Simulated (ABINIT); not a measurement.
The system is SnAs.

```
Sn As
1.0
     0.00000    2.84050    2.84050
     2.84050    0.00000    2.84050
     2.84050    2.84050    0.00000
Sn As
1 1
Cartesian
  0.0000 0.0000 0.0000
  2.8405 2.8405 2.8405
```

Base run:

| Quantity | Value |
| --- | --- |
| Program | ABINIT 10.8.3 (patched build) |
| Functional | BLYP |
| Potentials or basis | JTH PAW PBE v2.0 |
| Cutoff | 599 eV |
| k mesh | 8 × 8 × 8 |
| Occupations | fermi-dirac, width 0.05 eV |
| Spin | no spin polarisation |

Its results: band gap on the k mesh none (metal or under the smearing width); pressure 10.2 GPa.

**Question.** After a change of settings the same cell gave: band gap on the k mesh none (metal or under the smearing width); pressure 6.0 GPa. Which change was it?
A. functional from BLYP to WC; spin from no spin polarisation to spin-orbit coupling, no magnetisation
B. functional from BLYP to r2SCAN; cutoff from 599 eV to 707 eV; fine-grid cutoff from 1197.3 eV to 1306.15 eV
C. functional from BLYP to HCTH407
D. functional from BLYP to SCAN; cutoff from 599 eV to 707 eV; fine-grid cutoff from 1197.3 eV to 1306.15 eV

**Answer.** C.

Caveats: the PAW data sets were made with another functional, which shifts forces and pressure a little; spin-orbit coupling is left out, which moves the levels of the heavy elements.

Runs at the PBE level aren't shown here.

Timing: 8 timed runs behind this (inputs of 2 atoms) needed 96 s to 9.2 min of wall time each (median 2 min), on one thread of Arm Neoverse V2. Among them: WC band structure, 96 s; HCTH407 band structure, 2.1 min; r2SCAN band structure, 7.3 min; SCAN band structure, 9.2 min. This isn't a like-for-like benchmark. The hosts were shared with other jobs, which can slow a run.
